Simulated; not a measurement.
Input, command and steps of a relaxation.

```yaml
crystal:
  lattice:
    - [-3.32517715, 4.70487966, 3.33476985]
    - [3.32517715, -4.70487966, 3.33476985]
    - [3.32517715, 4.70487966, -3.33476985]
  atoms:
    - { symbol: Ca, position: [0.71607169, 0.46607169, 0.25] }
    - { symbol: Ca, position: [0.28392831, 0.53392831, 0.75] }
    - { symbol: Ca, position: [0.76731695, 0.0, 0.26731695] }
    - { symbol: Ca, position: [0.23268305, 0.5, 0.23268305] }
    - { symbol: Ca, position: [0.23268305, 0.0, 0.73268305] }
    - { symbol: Ca, position: [0.76731695, 0.5, 0.76731695] }
    - { symbol: Si, position: [0.75113949, 0.00113949, 0.75] }
    - { symbol: Si, position: [0.24886051, 0.99886051, 0.25] }
    - { symbol: O, position: [0.0, 0.5, 0.5] }
    - { symbol: O, position: [0.5, 0.5, 0.0] }
basis:
  ecutwfc: 420
kpoints:
  mp_grid: { grid: [8, 8, 8] }
hamiltonian:
  xc: pbe
scf:
  occupations: { method: gaussian, width: 0.01 }
output:
  forces: true
  stress: true
  eigenvalues: true
relax:
  adjacent_minimum: "off"
  f_tol: 0.005
  max_steps: 80
  cell: { stress_tol: 0.05 }
```

```bash
dft run input.yaml --threads 2 --pin off --max-ram 5120MiB --backend cpu --events-out ev --progress --plain --runs-dir out
```

Theory: DFT PBE, scalar-relativistic, plane waves, PAW.

Of 6 frames 6 are shown, positions in Å and forces in eV/Å; the SCF threshold varies from step to step. Steps run on the plane waves of an earlier cell, with a Pulay correction in the pressure. The basis is chosen afresh for the last frame, the zero of the energies, and at times for earlier ones too; energy and pressure step there, also at an unchanged geometry.

```xyz
10
Lattice="-3.3252 4.7049 3.3348 3.3252 -4.7049 3.3348 3.3252 4.7049 -3.3348" Properties=species:S:1:pos:R:3:forces:R:3 pbc="T T T" step=1 free_energy_over_end_meV_per_atom=0.57 pressure_GPa=0.44
Ca    0.0000    2.3524    3.1085    0.0000    0.0000   -0.0281
Ca    3.3252    2.3524    0.2263    0.0000    0.0000    0.0281
Ca   -1.6626    4.8678    1.6674    0.0000    0.0146    0.0000
Ca    1.6626   -0.1629    1.6674    0.0000   -0.0146    0.0000
Ca    1.6626    4.5419   -1.6674    0.0000   -0.0146    0.0000
Ca    1.6626    4.8678    1.6674    0.0000    0.0146    0.0000
Si    0.0000    7.0573    0.0076    0.0000    0.0000   -0.0112
Si    3.3252   -2.3524    3.3272    0.0000    0.0000    0.0112
O     3.3252    0.0000    0.0000    0.0000    0.0000    0.0000
O     0.0000    0.0000    3.3348    0.0000    0.0000    0.0000
10
Lattice="-3.3356 4.7179 3.3456 3.3356 -4.7179 3.3456 3.3356 4.7179 -3.3456" Properties=species:S:1:pos:R:3:forces:R:3 pbc="T T T" step=2 free_energy_over_end_meV_per_atom=0.43 pressure_GPa=-0.12
Ca    0.0000    2.3589    3.1092    0.0000    0.0000   -0.0273
Ca    3.3356    2.3589    0.2363    0.0000    0.0000    0.0273
Ca   -1.6678    4.8881    1.6728    0.0000    0.0137    0.0000
Ca    1.6678   -0.1702    1.6728    0.0000   -0.0137    0.0000
Ca    1.6678    4.5476   -1.6728    0.0000   -0.0137    0.0000
Ca    1.6678    4.8881    1.6728    0.0000    0.0137    0.0000
Si    0.0000    7.0768    0.0041    0.0000    0.0000    0.0051
Si    3.3356   -2.3589    3.3414    0.0000    0.0000   -0.0051
O     3.3356    0.0000    0.0000    0.0000    0.0000    0.0000
O     0.0000    0.0000    3.3456    0.0000    0.0000    0.0000
10
Lattice="-3.3339 4.7149 3.3470 3.3339 -4.7149 3.3470 3.3339 4.7149 -3.3470" Properties=species:S:1:pos:R:3:forces:R:3 pbc="T T T" step=3 free_energy_over_end_meV_per_atom=0.31 pressure_GPa=-0.07
Ca    0.0000    2.3575    3.0908    0.0000    0.0000    0.0112
Ca    3.3339    2.3575    0.2562    0.0000    0.0000   -0.0112
Ca   -1.6670    4.8926    1.6735    0.0000    0.0333    0.0000
Ca    1.6670   -0.1777    1.6735    0.0000   -0.0333    0.0000
Ca    1.6670    4.5373   -1.6735    0.0000   -0.0333    0.0000
Ca    1.6670    4.8926    1.6735    0.0000    0.0333    0.0000
Si    0.0000    7.0724    0.0082    0.0000    0.0000   -0.0104
Si    3.3339   -2.3575    3.3387    0.0000    0.0000    0.0104
O     3.3339    0.0000    0.0000    0.0000    0.0000    0.0000
O     0.0000    0.0000    3.3470    0.0000    0.0000    0.0000
10
Lattice="-3.3306 4.7110 3.3481 3.3306 -4.7110 3.3481 3.3306 4.7110 -3.3481" Properties=species:S:1:pos:R:3:forces:R:3 pbc="T T T" step=4 free_energy_over_end_meV_per_atom=0.15 pressure_GPa=0.07
Ca    0.0000    2.3555    3.0552    0.0000    0.0000   -0.0044
Ca    3.3306    2.3555    0.2929    0.0000    0.0000    0.0044
Ca   -1.6653    4.9230    1.6741    0.0000   -0.0061    0.0000
Ca    1.6653   -0.2120    1.6741    0.0000    0.0061    0.0000
Ca    1.6653    4.4990   -1.6741    0.0000    0.0061    0.0000
Ca    1.6653    4.9230    1.6741    0.0000   -0.0061    0.0000
Si    0.0000    7.0665    0.0148    0.0000    0.0000   -0.0262
Si    3.3306   -2.3555    3.3333    0.0000    0.0000    0.0262
O     3.3306    0.0000    0.0000    0.0000    0.0000    0.0000
O     0.0000    0.0000    3.3481    0.0000    0.0000    0.0000
10
Lattice="-3.3330 4.7139 3.3469 3.3330 -4.7139 3.3469 3.3330 4.7139 -3.3469" Properties=species:S:1:pos:R:3:forces:R:3 pbc="T T T" step=5 free_energy_over_end_meV_per_atom=0.13 pressure_GPa=0.00
Ca    0.0000    2.3570    3.0581    0.0000    0.0000    0.0016
Ca    3.3330    2.3570    0.2888    0.0000    0.0000   -0.0016
Ca   -1.6665    4.9219    1.6734    0.0000   -0.0003    0.0000
Ca    1.6665   -0.2080    1.6734    0.0000    0.0003    0.0000
Ca    1.6665    4.5059   -1.6734    0.0000    0.0003    0.0000
Ca    1.6665    4.9219    1.6734    0.0000   -0.0003    0.0000
Si    0.0000    7.0709    0.0084    0.0000    0.0000    0.0033
Si    3.3330   -2.3570    3.3385    0.0000    0.0000   -0.0033
O     3.3330    0.0000    0.0000    0.0000    0.0000    0.0000
O     0.0000    0.0000    3.3469    0.0000    0.0000    0.0000
10
Lattice="-3.3330 4.7139 3.3469 3.3330 -4.7139 3.3469 3.3330 4.7139 -3.3469" Properties=species:S:1:pos:R:3:forces:R:3 pbc="T T T" step=6 free_energy_over_end_meV_per_atom=0.00 pressure_GPa=0.02
Ca    0.0000    2.3570    3.0581    0.0000    0.0000    0.0015
Ca    3.3330    2.3570    0.2888    0.0000    0.0000   -0.0015
Ca   -1.6665    4.9219    1.6734    0.0000   -0.0003    0.0000
Ca    1.6665   -0.2080    1.6734    0.0000    0.0003    0.0000
Ca    1.6665    4.5059   -1.6734    0.0000    0.0003    0.0000
Ca    1.6665    4.9219    1.6734    0.0000   -0.0003    0.0000
Si    0.0000    7.0709    0.0084    0.0000    0.0000    0.0032
Si    3.3330   -2.3570    3.3385    0.0000    0.0000   -0.0032
O     3.3330    0.0000    0.0000    0.0000    0.0000    0.0000
O     0.0000    0.0000    3.3469    0.0000    0.0000    0.0000
```

Time: 3 min on 2 threads of Arm Neoverse V1, on a shared host, peak memory 0.97 GiB.